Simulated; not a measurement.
Spin-resolved density of states of FeAgO₂ (R-3m)

```
Fe Ag O
1.0
     1.51955    0.87731    6.19667
    -1.51955    0.87731    6.19667
     0.00000   -1.75463    6.19667
Fe Ag O
1 1 2
Direct
  0.50000 0.50000 0.50000
  0.00000 0.00000 0.00000
  0.11120 0.11120 0.11120
  0.88880 0.88880 0.88880
```

The geometry is a structure as deposited in COD, held fixed and not relaxed.

Settings: LDA, 11×11×11 k mesh, Fermi–Dirac smearing of 0.05 eV. LAPW is all-electron LAPW. Site moments are integrated in spheres about the atoms. Start moments (μB): Fe1 3. DFT+U (Dudarev's form): U = 3.0 eV on Fe d.

Density of states, smoothed by a Gaussian of 0.15 eV:

```
E − E_F (eV)  majority (states/eV/cell)  minority (states/eV/cell)
       -7.00                       1.57                       0.21
       -6.70                       2.00                       0.83
       -6.40                       2.74                       1.53
       -6.10                       1.31                       1.22
       -5.80                       0.77                       1.32
       -5.50                       2.10                       1.24
       -5.20                       1.92                       1.68
       -4.90                       1.99                       2.28
       -4.60                       2.42                       3.48
       -4.30                       2.91                       2.69
       -4.00                       3.01                       2.43
       -3.70                       3.15                       2.95
       -3.40                       2.71                       2.25
       -3.10                       2.40                       2.40
       -2.80                       2.44                       2.74
       -2.50                       1.61                       2.58
       -2.20                       1.32                       1.71
       -1.90                       1.36                       0.84
       -1.60                       1.06                       0.64
       -1.30                       1.27                       0.77
       -1.00                       1.51                       0.73
       -0.70                       1.84                       0.09
       -0.40                       0.99                       0.00
       -0.10                       0.08                       0.00
        0.20                       0.00                       0.38
        0.50                       0.00                       2.44
        0.80                       0.00                       3.14
        1.10                       0.01                       3.80
        1.40                       0.06                       0.95
        1.70                       0.13                       1.06
        2.00                       0.26                       1.84
        2.30                       0.57                       2.08
        2.60                       0.97                       1.27
        2.90                       0.56                       0.75
        3.20                       0.26                       0.88
        3.50                       0.18                       0.82
        3.80                       0.12                       0.28
        4.10                       0.11                       0.13
        4.40                       0.10                       0.10
```

What spin moment does the cell carry?

5.00 μB. Site moments (μB): Fe1 4.09, Ag2 0.06, O3 0.32, O4 0.32.

Löwdin populations of d and f shells (filled inner shells left out):

```json
{"shell": "Fe1 3d", "up": "4.98", "down": "0.90"}
{"shell": "Ag2 4d", "up": "4.88", "down": "4.84"}
```

Further occupied bands lie below the window, the nearest with its top at -7.3 eV.

These are results for the start and cell typed. The real compound can order otherwise, in a larger cell, or not at all, since semilocal functionals at zero temperature often overstate magnetism.

Time and hardware: the run behind this (4 atoms in its input) took 3.8 min of wall time on 2 threads of Arm Neoverse V1, with a peak memory of 2 GiB. Launch command: `dft run input.yaml --threads 2 --pin off --max-ram 6144MiB --backend cpu --events-out ev --progress --plain --runs-dir out`. The host was shared with other jobs. The program was a development build.
